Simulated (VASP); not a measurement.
# Ba: relaxation of the atoms with PBE

Ba, a slab with vacuum:

```
Ba
1.0
     3.91000    0.00000    0.00000
    -1.95500    3.65000    0.00000
     0.00000    0.00000   20.70000
Ba
2
Direct
  0.00000 0.00000 0.36232
  0.00000 0.00000 0.63768
```

The slab is cut from a database's or a generator's crystal, which needn't be the stable form of the element.

```json
{
 "Program": "VASP 6.6.1",
 "Task": "relaxation of the atoms",
 "Functional": "PBE",
 "Potentials or basis": "VASP PAW PBE potentials, release 64 (Ba_sv_GW)",
 "Cutoff": "600 eV",
 "k mesh": "8 × 8 × 1",
 "Occupations": "fermi-dirac, width 0.05 eV",
 "Spin": "no spin polarisation",
 "Dipole correction": "yes",
 "Atoms held fixed (from 0)": "[0]",
 "Further INCAR settings": "ALGO = Normal; EDIFF = 1e-06; IBRION = 2; EDIFFG = -0.005; NSW = 60"
}
```

The energy gained by relaxing is 184.0 meV/atom, the ionic steps are 11 and the band gap on the k mesh is none (metal or under the smearing width).

Step by step:
```csv
step,energy change (eV),largest force (eV/Å),pressure (GPa)
1,0.0000,0.1915,0.49
2,-0.0018,0.1913,0.49
3,-0.0071,0.1934,0.49
4,-0.0180,0.1975,0.48
5,-0.0403,0.2052,0.47
6,-0.0874,0.2207,0.44
7,-0.1922,0.2481,0.37
8,-0.3621,0.0715,0.34
9,-0.3527,0.1594,0.35
10,-0.3675,0.0215,0.33
11,-0.3679,0.0007,0.33
```

Final structure:
```
Ba
1.0
     3.91000    0.00000    0.00000
    -1.95500    3.65000    0.00000
     0.00000    0.00000   20.70000
Ba
2
Direct
  0.00000 0.00000 0.36232
  0.00000 0.00000 0.54548
```

Levels at points of the mesh, in eV from the Fermi level:
| k point | band 8 | band 9 | band 10 | band 11 | band 12 | band 13 |
| --- | --- | --- | --- | --- | --- | --- |
| (0.00, 0.00, 0.00) | -13.58 | -2.32 | -1.49 | 0.30 | 0.67 | 0.81 |
| (0.50, 0.00, 0.00) | -13.83 | -0.77 | -0.51 | -0.26 | 0.85 | 1.40 |
| (0.00, 0.50, 0.00) | -13.72 | -0.73 | -0.55 | -0.22 | 0.74 | 1.19 |

Wall time 33 min on 1 thread of Intel(R) Xeon(R) Platinum 8488C (Sapphire Rapids), with other jobs on the host, peak memory 0.55 GiB.

Spin-orbit coupling is left out, which matters for the levels of Ba.
